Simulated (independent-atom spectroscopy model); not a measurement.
k-ratios are calculated against notional pure-element standards by Monte Carlo with 8000 tracks; absorption is included, secondary fluorescence is not, and H to Be give no line.

Q: At 20 keV and take-off angle 40° a compound of density 5.347 g/cm³ gives the k-ratios Nb Lα 0.313, In Lα 0.329, S Kα 0.226. It holds only these elements. What is its simplest formula?

A: The composition follows by iterating the matrix correction: NbInS₂, with mass fractions Nb 34.2 %, In 42.2 %, S 23.6 %. The matrix corrections, mass fraction over k-ratio, are Nb 1.09, In 1.28, S 1.04; the escaping fractions of the generated X-rays are Nb 0.71, In 0.70, S 0.74.

Run: 1.0 s of CPU time on 1 thread of Intel(R) Xeon(R) Processor @ 2.60GHz (shared host), peak memory 0.87 GiB. The time includes the standards where they had not yet been cached.
